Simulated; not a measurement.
## TaF₃ under strains and displacements

Level of theory: DFT PBEsol, scalar-relativistic, plane waves, PAW.

Plane waves to 420 eV, a k mesh through Γ of 12×12×12 on the computed 4-atom cell and Gaussian smearing (0.10 eV); no spin polarisation.

Reference cell:

```yaml
crystal:
  lattice:
    - [3.90120, 0.00000, 0.00000]
    - [0.00000, 3.90120, 0.00000]
    - [0.00000, 0.00000, 3.90120]
  atoms:
    - { symbol: Ta, position: [0.00000, 0.00000, 0.00000] }
    - { symbol: F, position: [0.50000, 0.00000, 0.00000] }
    - { symbol: F, position: [0.00000, 0.50000, 0.00000] }
    - { symbol: F, position: [0.00000, 0.00000, 0.50000] }
```

Each variant moves atoms of this cell by the vectors given, if any (Å), and then applies a symmetric strain (tensor components, Cartesian axes). The reference cell isn't relaxed at this level. Energies are per atom at zero smearing, counted from the lowest variant. Pressure is positive in compression.

1. strain (xx yy zz yz xz xy, %) 3.18 3.18 3.18 0.00 0.00 0.00
2. strain (xx yy zz yz xz xy, %) -3.11 -3.11 -3.11 0.00 0.00 0.00
3. strain (xx yy zz yz xz xy, %) -0.34 -0.34 -0.34 0.00 0.00 0.00
4. strain (xx yy zz yz xz xy, %) -1.02 -1.02 -1.02 0.00 0.00 0.00

| variant | ΔE (meV/atom) | P (GPa) | space group |
| --- | --- | --- | --- |
| 1 | 0.0 | 4.71 | Pm-3m |
| 2 | 367.4 | 43.31 | Pm-3m |
| 3 | 128.7 | 22.47 | Pm-3m |
| 4 | 174.6 | 26.90 | Pm-3m |

Spin–orbit coupling is left out, which can shift energies with elements as heavy as these.

Cost: 4 timed runs behind this (PBEsol single point; inputs of 4 atoms) took 10 to 15 s of wall time each, on one thread (processor not recorded). Launch command: `dft run input.yaml --threads 1 --pin off --max-ram 1331MiB --backend cpu --events-out ev --progress --plain --runs-dir out`. The program was a development build.
